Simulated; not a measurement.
Si:

```
CELL_PARAMETERS angstrom
-2.37137 2.37137 1.32927
2.37137 -2.37137 1.32927
2.37137 2.37137 -1.32927
ATOMIC_POSITIONS crystal
Si 0.50000 0.50000 0.00000
Si 0.25000 0.75000 0.50000
```

This isn't the form of Si at room conditions, which is diamond.

| Property | Result |
| --- | --- |
| Program | unnamed code |
| Task | relaxation of cell and atoms |
| Functional | PBE |
| Potentials or basis | built-in PAW |
| Cutoff | 420 eV (not typed: the program's choice for these potentials) |
| k mesh | 11 × 11 × 11 |
| Occupations | fermi-dirac, width 0.05 eV |
| Spin | no spin polarisation |

At the start: volume 14.95 Å³/atom.

Problem. How do energy, volume and symmetry change on relaxing?

Solution. It ends after 10 steps and the volume is 15.33 Å³/atom (+2.5 %); space group I4_1/amd (No. 141, to 0.05 Å).

Step by step:
```
step  energy change (eV)  largest force (eV/Å)  volume (Å³)
   1              0.0000                0.0000        29.90
   2             -0.0081                0.0000        30.55
   3             -0.0090                0.0000        30.73
   4             -0.0104                0.0000        30.84
   5             -0.0132                0.0000        30.92
   6             -0.0145                0.0000        30.61
   7             -0.0146                0.0000        30.64
   8             -0.0146                0.0000        30.68
   9             -0.0146                0.0000        30.65
  10             -0.0148                0.0000        30.65
```

Final structure:
```
Si
1.0
    -2.42343    2.42343    1.30480
     2.42343   -2.42343    1.30480
     2.42343    2.42343   -1.30480
Si
2
Cartesian
  0.0000 0.0000 1.3048
  2.4234 0.0000 0.6524
```

Caveat: the plane-wave basis is chosen anew once the cell has moved, so the energies of steps on either side of that aren't comparable.

Cost: the PBE cell relaxation behind this (2 atoms in its input) took 8.6 s on 2 threads of AMD EPYC 7R13 (Zen 3), with a peak memory of 0.36 GiB. The command was `dft run input.yaml --threads 2 --pin off --max-ram 5632MiB --backend cpu --events-out ev --progress --plain --runs-dir out`. The host was shared, and the program was a development build.
